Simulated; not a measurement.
**Si (diamond): from the first guess to the electronic structure**

What volume does Si (diamond) take, and is it a metal or an insulator at this level? The pressure is brought towards zero step by step, and the electronic structure follows.

Program: an electronic-structure code. Level of theory: DFT PBE with spin–orbit coupling, plane waves, PAW (the target; the first runs use scalar-relativistic PBE). These are calculated values, not measurements.

**Experimental background.**

Silicon, diamond-cubic phase (Si-I, Fd-3m): measured properties

Q: What are the lattice dimensions?
A: X-ray diffraction at room temperature on 99.999% pure silicon compressed in helium gives a zero-pressure volume of 20.021 ± 0.001 Å³ per atom from a Vinet fit [2]. A Birch–Murnaghan fit to the same data gives about 0.01 Å³ less [2], so the choice of equation outweighs the quoted error. EXAFS on a reference crystal gives a Si–Si distance of 2.355 ± 0.003 Å [8]. A static calculation omits zero-point expansion, which enlarges the volume by roughly 0.5%; thermal expansion up to room temperature adds much less.

Q: How stiff is the crystal?
A: Phonon imaging of an undoped [100] platelet at ambient conditions gives C₁₁ = 165.7, C₁₂ = 63.9 and C₄₄ = 79.5 GPa, from a fit that leaves out the undetected fast transverse mode [6]. At 7.75 GPa the constants are 196.9, 104 and 80 GPa [6]. The ambient set implies a bulk modulus near 98 GPa, the usual value. The Vinet fit gives 101.5 ± 0.3 GPa with a pressure derivative of 3.43 ± 0.05 [2]; this derivative is unusually low (about 4.2 is usual), and since the two parameters are correlated, they are best used together. For the third-order combination C₁₁₁ + 2C₁₁₂, phonon imaging gives −1860 GPa, beside −1854 and −1729 GPa quoted from earlier experiments [6].

Q: What is the band gap?
A: The indirect optical gap is 1.1230 ± 0.0023 eV at 293 K, measured by transmittance on a non-irradiated, high-resistivity phosphorus-doped crystal [1]. It is the intercept of a straight line fitted to the square root of the absorption coefficient between 1.2 and 1.3 eV [1], so it still contains phonon and exciton energies. Electron–phonon coupling places the gap below that of a static lattice: zero-point motion lowers it by roughly 0.06 eV, and warming to room temperature by roughly another 0.05 eV.

Q: What other spectroscopic values are there?
A: Second-derivative ellipsometry at room temperature places the E₁ and E₂ critical points at 3.4 and 4.3 eV; the silicon wafer lay under a suboxide layer, and the source assigns both features to the wafer [4]. The refractive index, derived from reflectance, is 3.476 ± 0.014 at 1543 nm and 3.441 ± 0.025 at 2140 nm [3]. At 2504 and 3011 nm it is 3.31 and 3.30, each ± 0.16 [3]; this apparent drop lies within the error and should not be read as dispersion. The Raman line of a silicon substrate beneath ReS₂ lies at 520.7 cm⁻¹ at room temperature [5]. In photoemission from clean p-type Si(100), the Si 2p level lies 98.90 ± 0.05 eV below the valence-band edge, which was found by linear extrapolation [7].

Q: Up to what pressure does this phase persist?
A: On compression in helium at room temperature, diffraction peaks of the β-tin and Imma phases appear at 13.1 GPa, alongside those of the diamond phase [2]. This is an onset on loading, and the equilibrium transition pressure may be lower.

Sources

[1] "Influence of radiation damage on the absorption of near-infrared light in silicon" (2019, arXiv:1905.03874)
[2] "Quasi-hydrostatic equation of state of silicon up to 1 megabar at ambient temperature" (2019, doi:10.1038/s41598-019-51931-1)
[3] "Tunable Optical Coherence Tomography in the Infrared Range Using Visible Photons" (2017, arXiv:1710.02343)
[4] "Investigation of physical and electrical properties of a suboxide layer at Si/Si-hexafluoride interface" (2024, doi:10.1038/s41598-024-63377-1)
[5] "Raman vibrational spectra of bulk to monolayer ReS2 with lower symmetry" (2015, arXiv:1502.02835)
[6] "Equation of State, Stability, Anisotropy and Nonlinear Elasticity of Diamond-Cubic (ZB) Silicon by Phonon Imaging at High Pressure" (2010, arXiv:1007.2730)
[7] "Effects of Annealing Ambient on the Characteristics of LaAlO3 Films Grown by Atomic Layer Deposition" (2017, doi:10.1186/s11671-017-1889-z)
[8] "High resolution scanning tunnelling microscopy and extended x-ray-absorption fine structure study of the (533) silicide structure on Cu(001)" (2013, arXiv:1308.2076)

Compared below:

From “Enhanced near-infrared absorber: two-step fabricated structured black silicon and its device application”, 2018, pmc:6179974, for a bulk crystal of Si at 300 K: band gap 1.12 eV (indirect).

The results are compared with them further down.

**1. Starting point**

Symmetry: Fd-3m, No. 227, cubic system. Conventional cell: a = 5.430 Å, b = 5.430 Å, c = 5.430 Å, α = 90.00°, β = 90.00°, γ = 90.00°. Around Si (site symmetry -43m) lie 4 Si at 2.35 Å.

Coordinates:

```cif
data_structure
_symmetry_space_group_name_H-M 'P 1'
_symmetry_Int_Tables_number 1
_cell_length_a 3.8396
_cell_length_b 3.8396
_cell_length_c 3.8396
_cell_angle_alpha 60.000
_cell_angle_beta 60.000
_cell_angle_gamma 60.000
_cell_volume 40.03
loop_
_atom_site_label
_atom_site_type_symbol
_atom_site_fract_x
_atom_site_fract_y
_atom_site_fract_z
_atom_site_occupancy
Si1 Si 0.50000 0.50000 0.50000 1
Si2 Si 0.75000 0.75000 0.75000 1
```

**2. The first run (PBE, 6×6×6 mesh)**

Contents of input.yaml:

```yaml
crystal:
  lattice:
    - [0.0, 2.715, 2.715]
    - [2.715, 0.0, 2.715]
    - [2.715, 2.715, 0.0]
  atoms:
    - { symbol: Si, position: [0.5, 0.5, 0.5] }
    - { symbol: Si, position: [0.75, 0.75, 0.75] }
basis:
  ecutwfc: 420
  ecutrho_ratio: 4
kpoints:
  mp_grid: { grid: [6, 6, 6] }
hamiltonian:
  xc: pbe
scf:
  occupations: { method: gaussian, width: 0.05 }
output:
  forces: true
  stress: true
  eigenvalues: true
```

Log, shortened:

```text
Warning: RAYON_NUM_THREADS=4 ignored (pool sized by the plan → 4); use --threads N
[...]
Pseudopotentials: kind: paw
Pseudopotential: Si, paw, valence charge 4, recommended cutoff 420 eV (normal), Si.paw
Functional definition: PBE
[...]
Crystal: 2 atoms, lattice volume = 40.026 Å³
Basis set: ecut = 420 eV, 749 PW (Γ), exchange–correlation on 54×54×54 points (8 copies of the dense FFT grid, shifted against one another)
Bands: 8, of which v1, the nominal top of the filled ones, is band 4 counted from 1 (3 counted from 0)
Symmetry: 48 space group operations
Space group: Fd-3m (ITA 227), of the structure as read, at distance tolerance 3.4e-5 Å
k-points: 16 of 216
[...]
SCF iter   1: F=—  HF=-1271.590346 eV  |F-HF|=—  |Δ(HF+E_count)|=         —  Δρ=8.74e-4  dr2=1.64e-4  ethr=1.77e-3  ⟨swp⟩=5.8  Hψ=1128  notcnv=0
[...]
SCF iter   6: F=-1271.590709 eV  HF=-1271.590709 eV  |F-HF|=8.41e-12  |Δ(HF+E_count)|=  4.59e-10  Δρ=3.87e-7  dr2=4.00e-11  ethr=1.88e-11  ⟨swp⟩=1.0  Hψ=381  notcnv=0
[...]
SCF converged after 6 iterations
Free energy (F): -1271.590709 eV
[...]
E sigma→0 (E₀):  -1271.590709 eV
Fermi energy:    6.592896 eV
[...]
--- Forces (eV/Å), atoms counted from 1 ---
  atom   1  Si    -0.00000000     0.00000000     0.00000000
  atom   2  Si     0.00000000    -0.00000000    -0.00000000
[...]
--- Stress (GPa, compression-positive) ---
        2.136188      -0.000000       0.000000
       -0.000000       2.136188      -0.000000
       -0.000000       0.000000       2.136188
  P = ⅓ Tr σ = 2.1362 GPa (21.362 kbar)
--- Band table (eV; the first three rows and the last of 16) ---
  k-point 0: bands = ["-5.7241", "6.2417", "6.2417", "6.2417", "8.7993", "8.7993", "8.7993", "9.6107"]
[...]
```

Run time: 1.3 s. Hardware: 4 threads of an x86-64 CPU, shared host; peak memory 0.33 GiB.

Read off: volume 20.013 Å³/atom, pressure 2.14 GPa, gap on the mesh 0.70 eV.

**3. Next volume: 20.298 Å³/atom (PBE, 6×6×6 mesh)**

Edit input.yaml of step 2 so:

```diff
@@ -2,5 +2,5 @@
   lattice:
-    - [0.0, 2.715, 2.715]
-    - [2.715, 0.0, 2.715]
-    - [2.715, 2.715, 0.0]
+    - [0.0, 2.7278276326, 2.7278276326]
+    - [2.7278276326, 0.0, 2.7278276326]
+    - [2.7278276326, 2.7278276326, 0.0]
   atoms:
```

Log, shortened:

```text
Warning: RAYON_NUM_THREADS=4 ignored (pool sized by the plan → 4); use --threads N
[...]
[... 3 set-up lines as earlier in the session ...]
[...]
Crystal: 2 atoms, lattice volume = 40.596 Å³
Basis set: ecut = 420 eV, 821 PW (Γ), exchange–correlation on 54×54×54 points (8 copies of the dense FFT grid, shifted against one another)
Bands: 8, of which v1, the nominal top of the filled ones, is band 4 counted from 1 (3 counted from 0)
[... 2 set-up lines as earlier in the session ...]
k-points: 16 of 216
[...]
SCF iter   1: F=—  HF=-1271.595514 eV  |F-HF|=—  |Δ(HF+E_count)|=         —  Δρ=9.29e-4  dr2=1.73e-4  ethr=1.77e-3  ⟨swp⟩=5.8  Hψ=1128  notcnv=0
[...]
SCF iter   6: F=-1271.595885 eV  HF=-1271.595885 eV  |F-HF|=6.37e-12  |Δ(HF+E_count)|=  7.92e-10  Δρ=3.38e-7  dr2=3.18e-11  ethr=6.86e-12  ⟨swp⟩=1.0  Hψ=383  notcnv=0
[...]
SCF converged after 6 iterations
Free energy (F): -1271.595885 eV
[...]
E sigma→0 (E₀):  -1271.595885 eV
Fermi energy:    6.458830 eV
[...]
--- Forces (eV/Å), atoms counted from 1 ---
  atom   1  Si     0.00000000     0.00000000     0.00000000
  atom   2  Si     0.00000000     0.00000000     0.00000000
[...]
--- Stress (GPa, compression-positive) ---
        0.788647       0.000000      -0.000000
        0.000000       0.788647       0.000000
       -0.000000      -0.000000       0.788647
  P = ⅓ Tr σ = 0.7886 GPa (7.886 kbar)
--- Band table (eV; the first three rows and the last of 16) ---
  k-point 0: bands = ["-5.7751", "6.0938", "6.0938", "6.0938", "8.6457", "8.6457", "8.6457", "9.3008"]
[...]
```

Wall time 0.27 s (4 threads of an x86-64 CPU, shared host); peak memory 0.33 GiB.

This gives: volume 20.298 Å³/atom, pressure 0.79 GPa, gap on the mesh 0.73 eV.

**4. Volume 20.476 Å³/atom (PBE, 6×6×6 mesh)**

Edit input.yaml of step 3 so:

```diff
@@ -2,5 +2,5 @@
   lattice:
-    - [0.0, 2.7278276326, 2.7278276326]
-    - [2.7278276326, 0.0, 2.7278276326]
-    - [2.7278276326, 2.7278276326, 0.0]
+    - [0.0, 2.7357621192, 2.7357621192]
+    - [2.7357621192, 0.0, 2.7357621192]
+    - [2.7357621192, 2.7357621192, 0.0]
   atoms:
```

Log, shortened:

```text
Warning: RAYON_NUM_THREADS=4 ignored (pool sized by the plan → 4); use --threads N
[...]
[... 3 set-up lines as earlier in the session ...]
[...]
Crystal: 2 atoms, lattice volume = 40.951 Å³
Basis set: ecut = 420 eV, 821 PW (Γ), exchange–correlation on 54×54×54 points (8 copies of the dense FFT grid, shifted against one another)
Bands: 8, of which v1, the nominal top of the filled ones, is band 4 counted from 1 (3 counted from 0)
[... 2 set-up lines as earlier in the session ...]
k-points: 16 of 216
[...]
SCF iter   1: F=—  HF=-1271.596360 eV  |F-HF|=—  |Δ(HF+E_count)|=         —  Δρ=9.76e-4  dr2=2.00e-4  ethr=1.77e-3  ⟨swp⟩=5.8  Hψ=1126  notcnv=0
[...]
SCF iter   6: F=-1271.596737 eV  HF=-1271.596737 eV  |F-HF|=7.96e-12  |Δ(HF+E_count)|=   1.09e-9  Δρ=4.47e-7  dr2=5.27e-11  ethr=1.55e-11  ⟨swp⟩=1.1  Hψ=391  notcnv=0
[...]
SCF converged after 6 iterations
Free energy (F): -1271.596737 eV
[...]
E sigma→0 (E₀):  -1271.596737 eV
Fermi energy:    6.376827 eV
[...]
--- Forces (eV/Å), atoms counted from 1 ---
  atom   1  Si    -0.00000000    -0.00000000     0.00000000
  atom   2  Si     0.00000000     0.00000000     0.00000000
[...]
--- Stress (GPa, compression-positive) ---
       -0.002705       0.000000      -0.000000
        0.000000      -0.002705       0.000000
       -0.000000       0.000000      -0.002705
  P = ⅓ Tr σ = -0.0027 GPa (-0.027 kbar)
--- Band table (eV; the first three rows and the last of 16) ---
  k-point 0: bands = ["-5.8062", "6.0036", "6.0036", "6.0036", "8.5518", "8.5518", "8.5518", "9.1116"]
[...]
```

It took 0.25 s on 4 threads of an x86-64 CPU, shared host; peak memory 0.33 GiB.

In short: volume 20.476 Å³/atom, pressure 0.00 GPa, mesh gap 0.75 eV.

**5. First run at PBE+SOC**

Edit input.yaml of step 4 so:

```diff
@@ -12,3 +12,3 @@
 kpoints:
-  mp_grid: { grid: [6, 6, 6] }
+  mp_grid: { grid: [14, 14, 14] }
 hamiltonian:
@@ -21 +21,5 @@
   eigenvalues: true
+  populations: true
+magnetization:
+  noncollinear: true
+  spin_orbit: true
```

Log, shortened:

```text
Warning: RAYON_NUM_THREADS=4 ignored (pool sized by the plan → 4); use --threads N
[...]
Pseudopotentials: kind: paw_fr
Pseudopotential: Si, paw_fr, valence charge 4, recommended cutoff 420 eV (normal), Si.paw#standard-fr
[... 1 set-up line as earlier in the session ...]
[...]
non-collinear run that drives no moment, with spin-orbit: no starting moment large enough to seed its density (crystal.atoms[].spin), no starting occupations that ask for one, no magnetisation constraint and no magnetic field, so the semilocal B_xc is pinned to zero
Crystal: 2 atoms, lattice volume = 40.951 Å³
Basis set: ecut = 420 eV, 821 PW (Γ), exchange–correlation on 54×54×54 points (8 copies of the dense FFT grid, shifted against one another)
Bands: 16, of which v1, the nominal top of the filled ones, is band 8 counted from 1 (7 counted from 0)
Symmetry: 48 space group operations + 48 with time reversal
[...]
Absolute magnetization: 0.0000 μB (∫|m|)
  site 0: m = (+0.0000, +0.0000, +0.0000) μB, |m| = 0.0000 μB  (R = 0.98 Å)
  site 1: m = (+0.0000, +0.0000, +0.0000) μB, |m| = 0.0000 μB  (R = 0.98 Å)
Free energy (F): -1271.624658 eV
[...]
E sigma→0 (E₀):  -1271.624658 eV
Fermi energy:    6.307090 eV
[...]
--- Forces (eV/Å), atoms counted from 1 ---
  atom   1  Si     0.00000000     0.00000000    -0.00000000
  atom   2  Si     0.00000000    -0.00000000    -0.00000000
[...]
--- Stress (GPa, compression-positive) ---
       -0.062918      -0.000000       0.000000
        0.000000      -0.062918       0.000000
        0.000000       0.000000      -0.062918
  P = ⅓ Tr σ = -0.0629 GPa (-0.629 kbar)
--- Band table (eV; the first three rows and the last of 104) ---
  k-point 0: bands = ["-5.8128", "-5.8128", "5.9637", "5.9637", "6.0111", "6.0111", "6.0111", "6.0111", "8.5238", "8.5238", "8.5585", "8.5585", "8.5585", "8.5585", "9.1029", "9.1029"]
[...]
--- Löwdin populations: 2 sites ---
  site symbol       q [e]
     0     Si      3.9631
     1     Si      3.9631
  spilling = 0.009217 (of n_electrons = 8.000000)
```

Run time: 2.8 s. Hardware: 4 threads of an x86-64 CPU, shared host; peak memory 0.53 GiB.

This gives: volume 20.476 Å³/atom, pressure -0.06 GPa, gap on the mesh 0.60 eV.

**6. The way to zero pressure**

```tsv
step	level	mesh	relaxed	volume (Å³/atom)	pressure (GPa)
2	PBE	6×6×6	nothing	20.013	2.14
3	PBE	6×6×6	nothing	20.298	0.79
4	PBE	6×6×6	nothing	20.476	0.00
5	PBE+SOC	14×14×14	nothing	20.476	-0.06
```

The cell before and after:

| cell as typed | before | after | change |
| --- | --- | --- | --- |
| a (Å) | 3.840 | 3.869 | +0.8 % |
| b (Å) | 3.840 | 3.869 | +0.8 % |
| c (Å) | 3.840 | 3.869 | +0.8 % |
| volume (Å³/atom) | 20.013 | 20.476 | +2.3 % |
| shortest distance (Å) | 2.351 | 2.369 | +0.8 % |
| space group | Fd-3m | Fd-3m | same |

(Continued in part 2 of 2.)
